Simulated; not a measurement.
# CsHgBr$_{3}$: how the free axis answers a strain

CsHgBr$_{3}$, Pm-3m, a = 5.534 Å. The structure is a COD entry; whether it is the stable form wasn't checked. The program: PBEsol, PAW, 420 eV, Γ-centred 6×6×6 mesh on 5 atoms, Gaussian smearing 0.10 eV; no spin polarisation. Series: biaxial strain in the a-b plane, c and atoms relaxed; x is the strain in per cent. y is the change of c in per cent of 5.534 Å.

| x (%) | y (%) |
| --- | --- |
| -3.0 | 2.69 |
| -2.0 | 1.80 |
| -1.0 | ? |
| 0.0 | 0.00 |
| 1.0 | -0.84 |
| 2.0 | -1.54 |
| 3.0 | -2.16 |

Task: Fit y = c1 x + c2 x² to the other rows, say what c1 measures, and predict the missing y.

Result: Least squares on the rows shown. y = −0.8185 x + 0.02968 x². With no stress along c, c1 = −2C12/C11 = -0.819. With a term in x³ added, the coefficient of x becomes -0.8618, 5 % more, which shows how far this figure hangs on the form. At x = -1.0 the fit asked for gives 0.85 %. The run gave 0.87 %, so the fit is 0.02 % too low, within the rms miss on the fitted rows (0.04 %).

Spin–orbit coupling is left out, which can shift energies with elements as heavy as these.

Symmetry holds off the tilts and polar distortions that many cubic perovskites undergo.

Wall-clock times with 5 atoms in the input, where recorded: PBEsol single point, 6.3 s; PBEsol cell relaxation (6 runs), 46 to 58 s each. They ran on one thread of Arm Neoverse V1. Each time covers all that its run computed. The hosts were shared, and the program was a development build.
